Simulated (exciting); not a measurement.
# MnIr (P4/mmm) in exciting: reference runs

Aim: a first look at MnIr with PBEsol, on the cell as given.

Program: exciting sodium. These are calculated values, not measurements. Logs are shortened: lines on timing, memory, paths and dates and some standing lists are left out, and cuts for length are marked.

## Step 1: The structure

Symmetry: P4/mmm, No. 123, tetragonal system. The conventional cell has a = 2.726 Å, b = 2.726 Å, c = 3.643 Å, α = 90.00°, β = 90.00°, γ = 90.00°. Ir (site symmetry 4/mmm) is surrounded by 8 Mn at 2.65 Å and 4 Ir at 2.73 Å. Around Mn (site symmetry 4/mmm) lie 8 Ir at 2.65 Å and 4 Mn at 2.73 Å.

## Step 2: Single point, PBEsol, collinear spin, ferromagnetic start

input.xml reads:

```xml
<input>
  <title>MnIr</title>
  <structure speciespath="./" tshift="false">
    <crystal scale="1">
      <basevect>5.151198096472 0.000000000000 0.000000000000</basevect>
      <basevect>0.000000000000 5.151198096472 0.000000000000</basevect>
      <basevect>0.000000000000 0.000000000000 6.884272272012</basevect>
    </crystal>
    <species speciesfile="Ir.xml" rmt="2.3">
      <atom coord="0.000000000000 0.000000000000 0.000000000000" bfcmt="0 0 -8"/>
    </species>
    <species speciesfile="Mn.xml" rmt="2">
      <atom coord="0.500000000000 0.500000000000 0.500000000000" bfcmt="0 0 -8"/>
    </species>
  </structure>
  <groundstate do="fromscratch" ngridk="10 10 7" rgkmax="9" gmaxvr="14" lmaxapw="10" lmaxmat="10" lmaxvr="8" xctype="GGA_PBE_SOL" stype="Fermi Dirac" swidth="0.00183747" nempty="28" ValenceRelativity="iora*" epsengy="1e-05" epspot="1e-05" maxscl="90" tforce="true" outputlevel="normal">
    <spin reducebf="0.5"/>
  </groundstate>
  <properties>
    <chargedensityplot>
      <plot3d>
        <box grid="14 14 19">
          <origin coord="0 0 0"/>
          <point coord="1 0 0"/>
          <point coord="0 1 0"/>
          <point coord="0 0 1"/>
        </box>
      </plot3d>
    </chargedensityplot>
    <elfplot>
      <plot3d>
        <box grid="14 14 19">
          <origin coord="0 0 0"/>
          <point coord="1 0 0"/>
          <point coord="0 1 0"/>
          <point coord="0 0 1"/>
        </box>
      </plot3d>
    </elfplot>
    <exccplot>
      <plot3d>
        <box grid="14 14 19">
          <origin coord="0 0 0"/>
          <point coord="1 0 0"/>
          <point coord="0 1 0"/>
          <point coord="0 0 1"/>
        </box>
      </plot3d>
    </exccplot>
  </properties>
</input>
```

Potentials or basis: all-electron LAPW+lo, shipped species files, valence relativity iora*.

Run with:

```sh
OMP_NUM_THREADS=1 exciting_smp
```

INFO.OUT:

```text
================================================================================
EXCITING SODIUM started
[... 10 lines left out ...]

 Lattice vectors (cartesian) :
      5.1511980965      0.0000000000      0.0000000000
      0.0000000000      5.1511980965      0.0000000000
      0.0000000000      0.0000000000      6.8842722720

 Reciprocal lattice vectors (cartesian) :
      1.2197522187      0.0000000000      0.0000000000
      0.0000000000      1.2197522187      0.0000000000
      0.0000000000      0.0000000000      0.9126869274

 Unit cell volume                           :     182.6730758463
 Brillouin zone volume                      :       1.3578914807

 Species :    1 (Ir)
     parameters loaded from                 :    Ir.xml
     name                                   :    iridium
     nuclear charge                         :     -77.00000000
     electronic charge                      :      77.00000000
     atomic mass                            :  350390.15590000
     muffin-tin radius                      :       2.30000000
     # of radial points in muffin-tin       :     450

     atomic positions (lattice) :
       1 :   0.00000000  0.00000000  0.00000000

     magnetic fields (cartesian) :
       1 :   0.00000000  0.00000000 -8.00000000

 Species :    2 (Mn)
     parameters loaded from                 :    Mn.xml
     name                                   :    manganese
     nuclear charge                         :     -25.00000000
     electronic charge                      :      25.00000000
     atomic mass                            :  100145.93690000
     muffin-tin radius                      :       2.00000000
     # of radial points in muffin-tin       :     350

     atomic positions (lattice) :
       1 :   0.50000000  0.50000000  0.50000000

     magnetic fields (cartesian) :
       1 :   0.00000000  0.00000000 -8.00000000

 Total number of atoms per unit cell        :       2

 Spin treatment                             :    spin-polarised
 Global magnetic field (cartesian) :        0.00000000   0.00000000   0.00000000
 collinear magnetisation in z-direction

 Number of Bravais lattice symmetries       :      16
 Number of crystal symmetries               :      16

 k-point grid                               :      10   10    7
 Total number of k-points                   :      84
 k-point set is reduced with crystal symmetries

 R^MT_min * |G+k|_max (rgkmax)              :       9.00000000
 Species with R^MT_min                      :       2 (Mn)
 Maximum |G+k| for APW functions            :       4.50000000
 Maximum |G| for potential and density      :      14.00000000

 G-vector grid sizes                        :      24    24    32
 Total number of G-vectors                  :    8507

 Maximum angular momentum used for
     APW functions                          :      10
     computing H and O matrix elements      :      10
     potential and density                  :       8
     inner part of muffin-tin               :       2

 Total nuclear charge                       :    -102.00000000
 Total electronic charge                    :     102.00000000
 Total core charge                          :      58.00000000
 Total valence charge                       :      44.00000000

 Number of empty states                     :      28
 Total number of valence states             :     102

 Maximum Hamiltonian size                   :     331
 Maximum number of plane-waves              :     292
 Total number of local-orbitals             :      39

 Exchange-correlation type                  :      22
     PBEsol, Phys. Rev. Lett. 100, 136406 (2008)
     Generalised gradient approximation (GGA)

 Smearing scheme                            :    Fermi-Dirac
 Smearing width                             :       0.00183747

 Using multisecant Broyden potential mixing
[... 6 lines left out ...]
* Groundstate module started                                                   *
********************************************************************************
 Output level for this task is set to normal

++++++++++++++++++++++++++++++++++++++++++++++++++++++++++++++++++++++++++++++++
[... 5 lines left out ...]
+ SCF iteration number :    1                                                  +
++++++++++++++++++++++++++++++++++++++++++++++++++++++++++++++++++++++++++++++++
 Total energy                               :    -18984.55170448
 _______________________________________________________________
 Fermi energy                               :         0.49016719
 Kinetic energy                             :     21536.04850437
 Coulomb energy                             :    -40125.76576639
 Exchange energy                            :      -388.23096231
 Correlation energy                         :        -6.60348014
 No external B-field energy in total energy

 DOS at Fermi energy (states/Ha/cell)       :        77.56648112

 Electron charges :
     core                                   :        58.00000000
     core leakage                           :         0.00316537
     valence                                :        44.00000000
     interstitial                           :         4.69497030
     charge in muffin-tin spheres :
                  atom     1    Ir          :        74.13548514
                  atom     2    Mn          :        23.16954456
     total charge in muffin-tins            :        97.30502970
     total charge                           :       102.00000000

 Moments :
     interstitial                           :         0.06729679
     moment in muffin-tin spheres :
                  atom     1    Ir          :         0.59289212
                  atom     2    Mn          :         1.26267123
     total moment in muffin-tins            :         1.85556335
     total moment                           :         1.92286014
[... 699 lines left out ...]
 Electron charges :
     core                                   :        58.00000000
     core leakage                           :         0.00297144
     valence                                :        44.00000000
     interstitial                           :         4.43328977
     charge in muffin-tin spheres :
                  atom     1    Ir          :        74.66828100
                  atom     2    Mn          :        22.89842923
     total charge in muffin-tins            :        97.56671023
     total charge                           :       102.00000000

 Moments :
     interstitial                           :         0.07214551
     moment in muffin-tin spheres :
                  atom     1    Ir          :        -0.13517875
                  atom     2    Mn          :         1.61183912
     total moment in muffin-tins            :         1.47666037
     total moment                           :         1.54880588

 RMS change in effective potential (target) :  0.131664E-07  ( 0.100000E-04)
 Absolute change in total energy   (target) :  0.275322E-05  ( 0.100000E-04)
 Charge distance                   (target) :  0.186485E-07  ( 0.100000E-04)
 Abs. change in max-nonIBS-force   (target) :   0.00000      ( 0.500000E-04)

++++++++++++++++++++++++++++++++++++++++++++++++++++++++++++++++++++++++++++++++
| Convergency criteria checked for the last 2 iterations                       +
| Convergence targets achieved. Performing final SCF iteration                 +
++++++++++++++++++++++++++++++++++++++++++++++++++++++++++++++++++++++++++++++++
 Total energy                               :    -19010.65869430
 _______________________________________________________________
 Fermi energy                               :         0.47347470
 Kinetic energy                             :     21517.89061673
 Coulomb energy                             :    -40133.32878235
 Exchange energy                            :      -388.61595869
 Correlation energy                         :        -6.60456999
 No external B-field energy in total energy

 DOS at Fermi energy (states/Ha/cell)       :        54.39283045

 Electron charges :
     core                                   :        58.00000000
     core leakage                           :         0.00297144
     valence                                :        44.00000000
     interstitial                           :         4.43328955
     charge in muffin-tin spheres :
                  atom     1    Ir          :        74.66828114
                  atom     2    Mn          :        22.89842930
     total charge in muffin-tins            :        97.56671045
     total charge                           :       102.00000000

 Moments :
     interstitial                           :         0.07214550
     moment in muffin-tin spheres :
                  atom     1    Ir          :        -0.13517895
                  atom     2    Mn          :         1.61183743
     total moment in muffin-tins            :         1.47665848
     total moment                           :         1.54880399

++++++++++++++++++++++++++++++++++++++++++++++++++++++++++++++++++++++++++++++++
+ Self-consistent loop stopped                                                 +
++++++++++++++++++++++++++++++++++++++++++++++++++++++++++++++++++++++++++++++++
 STATE.OUT is written

--------------------------------------------------------------------------------
- Writing atomic positions and forces                                          -
--------------------------------------------------------------------------------

 Atomic positions (lattice) :
 atom     1  Ir  :     0.00000000    0.00000000    0.00000000
 atom     2  Mn  :     0.50000000    0.50000000    0.50000000

 Total atomic forces including IBS (cartesian) :
 atom     1  Ir  :     0.00000000    0.00000000    0.00000000
 atom     2  Mn  :     0.00000000    0.00000000    0.00000000

 Atomic force components including IBS (cartesian) :
 atom     1  Ir  :    -0.00000000    0.00000000    0.00000000   HF force
                 :    -0.00000000    0.00000000    0.00000000   core correction
                 :     0.00000000    0.00000000    0.00000000   IBS correction
 atom     2  Mn  :     0.00000000    0.00000000    0.00000000   HF force
                 :     0.00000000    0.00000000    0.00000000   core correction
                 :    -0.00000000    0.00000000    0.00000000   IBS correction

********************************************************************************
* Groundstate module stopped                                                   *
********************************************************************************

--------------------------------------------------------------------------------
- CAUTION! Warnings have been written in file WARNING.OUT !                    -
--------------------------------------------------------------------------------
================================================================================
| EXCITING SODIUM stopped                                                      =
================================================================================
```

It took 8.5 min on 1 thread of Arm Neoverse V2, shared host; peak memory 0.16 GiB.

Results:

```
Free energy                                       : -517306.3935 eV
Band gap on the k mesh                            : none (metal or under the smearing width)
Net moment                                        : 1.55 μB per cell
Site moments                                      : Ir -0.14; Mn +1.61 μB
All electrons inside the program's atomic spheres : Ir 74.67; Mn 22.90 (radii Ir 2.3, Mn 2.0 bohr)
```

Levels at points of the mesh, in eV from the Fermi level:
Spin up:
```
           k point  band 21  band 22  band 23  band 24  band 25  band 26
(0.00, 0.00, 0.00)    -0.99    -0.52     0.85     1.22     1.22     3.05
(0.50, 0.00, 0.00)    -1.87    -1.39    -0.79    -0.60     1.50     3.31
(0.50, 0.50, 0.00)     0.91     1.25     1.25     1.86     1.86     1.93
```
Spin down:
| k point | band 18 | band 19 | band 20 | band 21 | band 22 | band 23 | band 24 | band 25 |
| --- | --- | --- | --- | --- | --- | --- | --- | --- |
| (0.00, 0.00, 0.00) | -2.13 | -2.13 | -0.79 | -0.21 | 1.00 | 1.92 | 2.09 | 2.09 |
| (0.50, 0.00, 0.00) | -3.38 | -1.97 | -1.31 | -1.04 | -0.74 | 0.40 | 0.63 | 2.90 |
| (0.50, 0.50, 0.00) | -4.92 | 1.82 | 1.83 | 1.88 | 2.02 | 2.03 | 2.03 | 2.24 |

Caveat: the log's total energy holds no entropy term; the free energy is that total less TS from the occupations. The run has no spin-orbit coupling, so splittings on Ir are missing.
